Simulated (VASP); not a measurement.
# PtS₂: 2 changes to a working input (molecular dynamics at constant energy)

PtS₂, P-3m1 (no. 164), 18 atoms in the cell. PBEsol, molecular dynamics; PAW potentials Pt, S (PBE set).

This input works:

INCAR:
```
ALGO     = Normal         # electronic algorithm
ANDERSEN_PROB= 0.0          
EDIFF    = 1E-5           # SCF threshold, eV
ENCUT    = 260            # plane-wave cutoff, eV
GGA      = PS             # functional
IBRION   = 0              # ionic algorithm
ISIF     = 2              # what is computed and relaxed
ISMEAR   = 0              # smearing method
ISYM     = 0            
KPAR     = 2            
LASPH    = True           # aspherical terms in the spheres
LCHARG   = False          # write CHGCAR
LREAL    = Auto         
LWAVE    = False          # write WAVECAR
MDALGO   = 1            
NCORE    = 2            
NELM     = 60             # most SCF steps
NELMIN   = 4            
NSW      = 40             # ionic steps
POTIM    = 2.0            # step
PREC     = Normal         # precision mode
RANDOM_SEED= 704274 0 0   
SIGMA    = 0.05           # smearing width, eV
TEBEG    = 1000          
```

KPOINTS:
```
Automatic mesh
0
Monkhorst-Pack
  2 1 2
  0 0 0
```

POSCAR:
```
PtS2
1.0
    7.0864000000      0.0000000000      0.0000000000
   -5.3148000000      9.2055036321      0.0000000000
    0.0000000000      0.0000000000      5.0388000000
Pt S
6 12
Direct
    0.0000000000      0.0000000000      0.0000000000
    0.0000000000      0.3333333333      0.0000000000
    0.0000000000      0.6666666667      0.0000000000
    0.5000000000      0.0000000000      0.0000000000
    0.5000000000      0.3333333333      0.0000000000
    0.5000000000      0.6666666667      0.0000000000
    0.3333333334      0.1111111111      0.7730000000
    0.3333333334      0.4444444444      0.7730000000
    0.3333333334      0.7777777778      0.7730000000
    0.8333333333      0.1111111111      0.7730000000
    0.8333333333      0.4444444444      0.7730000000
    0.8333333333      0.7777777778      0.7730000000
    0.1666666666      0.2222222222      0.2270000000
    0.1666666666      0.5555555556      0.2270000000
    0.1666666666      0.8888888889      0.2270000000
    0.6666666666      0.2222222222      0.2270000000
    0.6666666666      0.5555555556      0.2270000000
    0.6666666666      0.8888888889      0.2270000000
```

Commands:
```
cat potpaw_PBE.64/Pt/POTCAR potpaw_PBE.64/S/POTCAR > POTCAR
mpirun -np 4 vasp_std > vasp.out
```

Change A:

```
- EDIFF = 1e-05
- NELMIN = 4
+ EDIFF = 0.1
```

Change B:

```
- POTIM = 2.0
```

How does each of the changed runs end?

## Answer

- A: The run ends normally, but its results are wrong: spread of the conserved energy 2.2 in place of 0.3 meV/atom. Electronic threshold far too loose.
- B: VASP stops with «Fatal error! IBRION=0, but no entry for POTIM on file INCAR. MUST be specified!». No time step given.

POTIM is the time step of molecular dynamics, and has no default there.

The working inputs serve as the yardstick here. Their own meshes and cutoffs needn't be converged.
